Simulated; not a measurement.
Here is a calculation.

input.yaml

```yaml
crystal:
  lattice:
    - [3.8089, 0.0, 0.0]
    - [0.0, 3.8089, 0.0]
    - [0.0, 0.0, 3.8089]
  atoms:
    - { symbol: Ni, position: [0.5, 0.5, 0.0], spin: 1.0 }
    - { symbol: Ni, position: [0.5, 0.0, 0.5], spin: -0.5 }
    - { symbol: Ni, position: [0.0, 0.5, 0.5], spin: 1.0 }
    - { symbol: Mg, position: [0.0, 0.0, 0.0] }
    - { symbol: C, position: [0.5, 0.5, 0.5] }
hamiltonian:
  xc: pbesol
  pseudopotentials: { kind: paw }
magnetization:
  spin_polarized: true
kpoints:
  mp_grid: { grid: [7, 7, 7] }
scf:
  occupations: { method: fermi_dirac, width: 0.05 }
output:
  forces: true
  stress: true
  eigenvalues: true
```

Potentials or basis: built-in PAW.

Run with:

```console
$ dft run input.yaml --threads 2 --pin off --max-ram 5632MiB --backend cpu --events-out ev --progress --plain --runs-dir out
```

(1) Predict the net moment.

(2) Predict the pressure.

Results:

(1) 0.00 μB per cell.

(2) -5.3 GPa.

Caveat: the PAW data sets come from PBE, with cores solved anew for the run's functional, which leaves a small shift of forces and pressure; the starting moments weren't kept.

The PBEsol single point behind this (5 atoms in its input) took 27 s of wall time on 2 threads of Arm Neoverse V2, with a peak memory of 0.51 GiB. The host was shared, so the time is rough. The program was a development build.
